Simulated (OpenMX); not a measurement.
# Au in OpenMX: reference runs

How does Au come out in PBE? The cell is run as given.

Everything below comes from runs of OpenMX 3.8.5. Logs are shortened: lines on timing, memory, paths and dates and some standing lists are left out, and cuts for length are marked.

### Step 1. The cell of the first run

The cell holds a slab with vacuum, 7 atoms: a = 2.900 Å, b = 2.900 Å, c = 29.640 Å, α = 90.00°, β = 90.00°, γ = 120.00°.

### Step 2. Single point, PBE (the (0 0 1) slab of Au, cut from the database cell, not relaxed)

The input, Au.dat:

```
System.CurrrentDirectory             ./
System.Name                          Au
DATA.PATH                            ./DFT_DATA13
level.of.stdout                      1
level.of.fileout                     1
Species.Number                       2
<Definition.of.Atomic.Species
  Au  Au7.0-s3p2d2f1         Au_PBE13
  E   H7.0-s2p1              E
Definition.of.Atomic.Species>

Atoms.Number                         9
Atoms.SpeciesAndCoordinates.Unit     FRAC
<Atoms.SpeciesAndCoordinates
    1  Au    0.3333333333    0.6666666666    0.2530364372   8.500  8.500
    2  Au    0.6666666667    0.3333333334    0.3353576248   8.500  8.500
    3  Au    0.3333333333    0.6666666666    0.4176788124   8.500  8.500
    4  Au    0.6666666667    0.3333333334    0.5000000000   8.500  8.500
    5  Au    0.3333333333    0.6666666666    0.5823211876   8.500  8.500
    6  Au    0.6666666667    0.3333333334    0.6646423752   8.500  8.500
    7  Au    0.3333333333    0.6666666666    0.7469635628   8.500  8.500
    8  E     0.3333333333    0.6666666666    0.8211875843   0.000  0.000
    9  E     0.3333333333    0.6666666666    0.1788124157   0.000  0.000
Atoms.SpeciesAndCoordinates>

Atoms.UnitVectors.Unit               Ang
<Atoms.UnitVectors
     2.8999984105    0.0000000000    0.0000000000
    -1.4499992052    2.5114722944    0.0000000000
     0.0000000000    0.0000000000   29.6400000000
Atoms.UnitVectors>

scf.XcType                           GGA-PBE
scf.SpinPolarization                 off
scf.ElectronicTemperature            580.226
scf.energycutoff                     400.0
scf.maxIter                          100
scf.EigenvalueSolver                 band
scf.Kgrid                            11 11 1
scf.Mixing.Type                      rmm-diisk
scf.Init.Mixing.Weight               0.05
scf.Min.Mixing.Weight                0.001
scf.Max.Mixing.Weight                0.3
scf.Mixing.History                   25
scf.Mixing.StartPulay                8
scf.criterion                        1.0e-8
MD.Type                              nomd
```

Potentials or basis: OpenMX 2013 PBE set, Au7.0-s3p2d2f1, grid cutoff 400 Ry.

On the command line:

```
$ openmx Au.dat -nt 1 > Au.std
```

Au.out:

```text
Required cutoff energy (Ryd) for 3D-grids = 400.0000
      Used cutoff energy (Ryd) for 3D-grids = 394.3554, 394.3554, 407.7094
  Num. of grids of a-, b-, and c-axes = 30, 30, 360

  Num.Grid1.    30
  Num.Grid2.    30
  Num.Grid3.   360

  Cell_Volume =   1456.803103678820 (Bohr^3)
  GridVol     =      0.004496305876 (Bohr^3)
  Cell vectors (bohr) of the grid cell (gtv)
    gtv_a =  0.182673412105,  0.000000000000,  0.000000000000
    gtv_b = -0.091336706050,  0.158199815477,  0.000000000000
    gtv_c =  0.000000000000,  0.000000000000,  0.155587439726
    |gtv_a| =  0.182673412105
    |gtv_b| =  0.182673412102
    |gtv_c| =  0.155587439726

***********************************************************

***********************************************************
                  SCF history at MD= 1
***********************************************************

   SCF=   1  NormRD=  1.000000000000  Uele= -112.772740467811
   SCF=   2  NormRD=  2.252716367320  Uele= -114.147361284390
   SCF=   3  NormRD=  2.226146181436  Uele= -114.188816116771
   SCF=   4  NormRD=  1.359316640823  Uele= -115.686690033224
   SCF=   5  NormRD=  0.890766736460  Uele= -116.626631628019
   SCF=   6  NormRD=  0.613004511468  Uele= -117.156032012508
   SCF=   7  NormRD=  0.434855201793  Uele= -117.478579857639
   SCF=   8  NormRD=  0.314613435346  Uele= -117.682523414771
   SCF=   9  NormRD=  0.189130958926  Uele= -118.485125823011
   SCF=  10  NormRD=  0.371057768354  Uele= -118.123890516785
[... 5 lines left out ...]
   SCF=  16  NormRD=  0.000626524179  Uele= -118.549804221365
   SCF=  17  NormRD=  0.004908969189  Uele= -118.549949915943
   SCF=  18  NormRD=  0.000048332338  Uele= -118.550154364130
   SCF=  19  NormRD=  0.000012277207  Uele= -118.550176399154
   SCF=  20  NormRD=  0.000004376369  Uele= -118.550183112566
   SCF=  21  NormRD=  0.000002694561  Uele= -118.550187609133
   SCF=  22  NormRD=  0.000003817668  Uele= -118.550187487538
   SCF=  23  NormRD=  0.000000051860  Uele= -118.550186987631
   SCF=  24  NormRD=  0.000000019791  Uele= -118.550186913860
   SCF=  25  NormRD=  0.000000020650  Uele= -118.550186906849

***********************************************************
        Total energy (Hartree) at MD = 1
***********************************************************

  Uele.       -118.550186906849

  Ukin.        276.046324574916
  UH0.       -8457.813072784298
  UH1.           0.053390655763
  Una.        -204.265332579273
  Unl.         -79.268884508947
  Uxc0.        -54.651823691323
  Uxc1.        -54.651823691323
  Ucore.      7835.575827295923
  Uhub.          0.000000000000
  Ucs.           0.000000000000
  Uzs.           0.000000000000
  Uzo.           0.000000000000
  Uef.           0.000000000000
  UvdW           0.000000000000
  Utot.       -738.975394728563

  Note:

  Utot = Ukin+UH0+UH1+Una+Unl+Uxc0+Uxc1+Ucore+Uhub+Ucs+Uzs+Uzo+Uef+UvdW

  Uene:   band energy
  Ukin:   kinetic energy
  UH0:    electric part of screened Coulomb energy
  UH1:    difference electron-electron Coulomb energy
  Una:    neutral atom potential energy
  Unl:    non-local potential energy
  Uxc0:   exchange-correlation energy for alpha spin
  Uxc1:   exchange-correlation energy for beta spin
  Ucore:  core-core Coulomb energy
  Uhub:   LDA+U energy
  Ucs:    constraint energy for spin orientation
  Uzs:    Zeeman term for spin magnetic moment
  Uzo:    Zeeman term for orbital magnetic moment
  Uef:    electric energy by electric field
  UvdW:   semi-empirical vdW energy

  (see also PRB 72, 045121(2005) for the energy contributions)

  Chemical potential (Hartree)      -0.170911389738

***********************************************************
           Eigenvalues (Hartree) of SCF KS-eq.
***********************************************************

   Chemical Potential (Hatree) =  -0.17091138973791
   Number of States            = 118.99999999999997
   Eigenvalues
              Up-spin           Down-spin

   kloop=0
   k1=  -0.45454 k2=  -0.45455 k3=   0.00000

    1   -2.26041090944207  -2.26041090944207
    2   -2.26028733508732  -2.26028733508732
    3   -2.25868481177393  -2.25868481177393
    4   -2.25637702035805  -2.25637702035805
    5   -2.25636213428149  -2.25636213428149
    6   -2.25625615456028  -2.25625615456028
[... 62 lines left out ...]
   69    0.03857550509903   0.03857550509903
   70    0.05366123542644   0.05366123542644
   [... 122 higher levels ...]

   kloop=1
   k1=  -0.45454 k2=  -0.36364 k3=   0.00000

    1   -2.25985893349754  -2.25985893349754
    2   -2.25973346151515  -2.25973346151515
    3   -2.25819860789922  -2.25819860789922
    4   -2.25702463892759  -2.25702463892759
    5   -2.25701207707067  -2.25701207707067
    6   -2.25613667591843  -2.25613667591843
[... 62 lines left out ...]
   69    0.06941805046430   0.06941805046430
   70    0.08184749193106   0.08184749193106
   [... 122 higher levels ...]

   [... 58 further k-points ...]

   kloop=60
   k1=   0.00000 k2=  -0.00000 k3=   0.00000

    1   -2.25849391788431  -2.25849391788431
    2   -2.25695564832245  -2.25695564832245
    3   -2.25443478009665  -2.25443478009665
    4   -2.25441600809475  -2.25441600809475
    5   -2.25432154004763  -2.25432154004763
    6   -2.25430269759279  -2.25430269759279
[... 62 lines left out ...]
   69    0.18658285830528   0.18658285830528
   70    0.26821783612541   0.26821783612541
   [... 122 higher levels ...]

***********************************************************
                   Mulliken populations
***********************************************************

  Total spin moment (muB)   0.000000000

                    Up spin      Down spin     Sum           Diff
      1   Au      8.490644544  8.490644544  16.981289087   0.000000000
      2   Au      8.497275915  8.497275915  16.994551829   0.000000000
      3   Au      8.496984125  8.496984125  16.993968250   0.000000000
      4   Au      8.502229607  8.502229607  17.004459215   0.000000000
      5   Au      8.496984123  8.496984123  16.993968245   0.000000000
      6   Au      8.497275918  8.497275918  16.994551835   0.000000000
      7   Au      8.490644542  8.490644542  16.981289085   0.000000000
      8    E      0.013980613  0.013980613   0.027961227   0.000000000
      9    E      0.013980613  0.013980613   0.027961227   0.000000000

 Sum of MulP: up   =    59.50000 down          =    59.50000
              total=   119.00000 ideal(neutral)=   119.00000

  Decomposed Mulliken populations

    1   Au          Up spin      Down spin     Sum           Diff
            multiple
  s           0    0.413459174  0.413459174   0.826918348   0.000000000
   sum over m      0.413459174  0.413459174   0.826918348   0.000000000
  s           1   -0.003975983 -0.003975983  -0.007951965   0.000000000
   sum over m     -0.003975983 -0.003975983  -0.007951965   0.000000000
  s           2    0.000672649  0.000672649   0.001345298   0.000000000
   sum over m      0.000672649  0.000672649   0.001345298   0.000000000
   sum over m+mul  0.410155840  0.410155840   0.820311680   0.000000000
  px          0    0.990914050  0.990914050   1.981828100   0.000000000
  py          0    0.990909515  0.990909515   1.981819030   0.000000000
  pz          0    0.992369065  0.992369065   1.984738131   0.000000000
   sum over m      2.974192630  2.974192630   5.948385261   0.000000000
  px          1    0.106454017  0.106454017   0.212908033   0.000000000
  py          1    0.106466176  0.106466176   0.212932351   0.000000000
  pz          1    0.064799291  0.064799291   0.129598582   0.000000000
   sum over m      0.277719483  0.277719483   0.555438966   0.000000000
   sum over m+mul  3.251912114  3.251912114   6.503824227   0.000000000
  d3z^2-r^2   0    0.960613260  0.960613260   1.921226519   0.000000000
  dx^2-y^2    0    0.941173287  0.941173287   1.882346575   0.000000000
  dxy         0    0.941347276  0.941347276   1.882694553   0.000000000
  dxz         0    0.968412599  0.968412599   1.936825198   0.000000000
  dyz         0    0.968400590  0.968400590   1.936801179   0.000000000
   sum over m      4.779947012  4.779947012   9.559894024   0.000000000
  d3z^2-r^2   1    0.000597684  0.000597684   0.001195369   0.000000000
  dx^2-y^2    1    0.002784073  0.002784073   0.005568146   0.000000000
  dxy         1    0.002799980  0.002799980   0.005599959   0.000000000
  dxz         1    0.001788949  0.001788949   0.003577899   0.000000000
  dyz         1    0.001778695  0.001778695   0.003557390   0.000000000
   sum over m      0.009749381  0.009749381   0.019498763   0.000000000
   sum over m+mul  4.789696393  4.789696393   9.579392787   0.000000000
  f5z^2-3r^2  0    0.006647714  0.006647714   0.013295428   0.000000000
  f5xz^2-xr^2 0    0.004089152  0.004089152   0.008178305   0.000000000
  f5yz^2-yr^2 0    0.004098439  0.004098439   0.008196879   0.000000000
  fzx^2-zy^2  0    0.004832254  0.004832254   0.009664507   0.000000000
  fxyz        0    0.004839056  0.004839056   0.009678112   0.000000000
  fx^3-3*xy^2 0    0.005234480  0.005234480   0.010468961   0.000000000
  f3yx^2-y^3  0    0.009139101  0.009139101   0.018278202   0.000000000
   sum over m      0.038880197  0.038880197   0.077760393   0.000000000
   sum over m+mul  0.038880197  0.038880197   0.077760393   0.000000000
[... 247 lines left out ...]
    8    E          Up spin      Down spin     Sum           Diff
            multiple
  s           0    0.007769799  0.007769799   0.015539598   0.000000000
   sum over m      0.007769799  0.007769799   0.015539598   0.000000000
  s           1    0.004571239  0.004571239   0.009142478   0.000000000
   sum over m      0.004571239  0.004571239   0.009142478   0.000000000
   sum over m+mul  0.012341038  0.012341038   0.024682076   0.000000000
  px          0    0.001812104  0.001812104   0.003624207   0.000000000
  py          0    0.001810023  0.001810023   0.003620045   0.000000000
  pz          0   -0.001982551 -0.001982551  -0.003965102   0.000000000
   sum over m      0.001639576  0.001639576   0.003279151   0.000000000
   sum over m+mul  0.001639576  0.001639576   0.003279151   0.000000000

    9    E          Up spin      Down spin     Sum           Diff
            multiple
  s           0    0.007769799  0.007769799   0.015539598   0.000000000
   sum over m      0.007769799  0.007769799   0.015539598   0.000000000
  s           1    0.004571239  0.004571239   0.009142478   0.000000000
   sum over m      0.004571239  0.004571239   0.009142478   0.000000000
   sum over m+mul  0.012341038  0.012341038   0.024682076   0.000000000
  px          0    0.001812104  0.001812104   0.003624207   0.000000000
  py          0    0.001810023  0.001810023   0.003620045   0.000000000
  pz          0   -0.001982551 -0.001982551  -0.003965102   0.000000000
   sum over m      0.001639575  0.001639575   0.003279151   0.000000000
   sum over m+mul  0.001639575  0.001639575   0.003279151   0.000000000

***********************************************************
       xyz-coordinates (Ang) and forces (Hartree/Bohr)
***********************************************************

<coordinates.forces
  9
    1    Au     0.00000   1.67431   7.50000  -0.000013073132 -0.000072942073 -0.002859648482
    2    Au     1.45000   0.83716   9.94000   0.000025323955  0.000146346199  0.002181669161
    3    Au     0.00000   1.67431  12.38000  -0.000025460073 -0.000146271308 -0.001335345452
    4    Au     1.45000   0.83716  14.82000   0.000025929460  0.000146013051  0.000000000694
    5    Au     0.00000   1.67431  17.26000  -0.000025460073 -0.000146271308  0.001335344536
    6    Au     1.45000   0.83716  19.70000   0.000025323955  0.000146346199 -0.002181669730
    7    Au     0.00000   1.67431  22.14000  -0.000013073132 -0.000072942073  0.002859650139
    8     E     0.00000   1.67431  24.34000   0.000000222182 -0.000000127600 -0.000188925527
    9     E     0.00000   1.67431   5.30000   0.000000222182 -0.000000127600  0.000188925527
coordinates.forces>

***********************************************************
       Fractional coordinates of the final structure
***********************************************************

     1     Au     0.33333333330000   0.66666666660000   0.25303643720000
     2     Au     0.66666666670000   0.33333333340000   0.33535762480000
     3     Au     0.33333333330000   0.66666666660000   0.41767881240000
     4     Au     0.66666666670000   0.33333333340000   0.50000000000000
     5     Au     0.33333333330000   0.66666666660000   0.58232118760000
     6     Au     0.66666666670000   0.33333333340000   0.66464237520000
     7     Au     0.33333333330000   0.66666666660000   0.74696356280000
     8      E     0.33333333330000   0.66666666660000   0.82118758430000
     9      E     0.33333333330000   0.66666666660000   0.17881241570000
```

Run time: 9.2 min. Hardware: 1 thread of Arm Neoverse V2, shared host; peak memory 2 GiB.

What came out:

- Free energy: -20108.5645 eV
- Largest force: 0.147 eV/Å
- Band gap on the k mesh: none (metal or under the smearing width)
- Work function: 5.28 eV

Forces in eV/Å, atoms in the order of the input:
```
Au  -0.001 -0.004 -0.147
Au   0.001  0.008  0.112
Au  -0.001 -0.008 -0.069
Au   0.001  0.008  0.000
Au  -0.001 -0.008  0.069
Au   0.001  0.008 -0.112
Au  -0.001 -0.004  0.147
```

Levels at points of the mesh, in eV from the Fermi level:
```csv
k point,band 57,band 58,band 59,band 60,band 61,band 62,band 63,band 64,band 65,band 66
"(0.00, 0.00, 0.00)",-2.18,-2.17,-1.99,-1.99,-1.99,-1.99,-0.57,-0.07,3.81,5.56
```

Caveat: the basis of atomic orbitals isn't converged, which shifts pressures, moduli and gaps. Spin-orbit coupling is left out, which matters for the levels of Au.
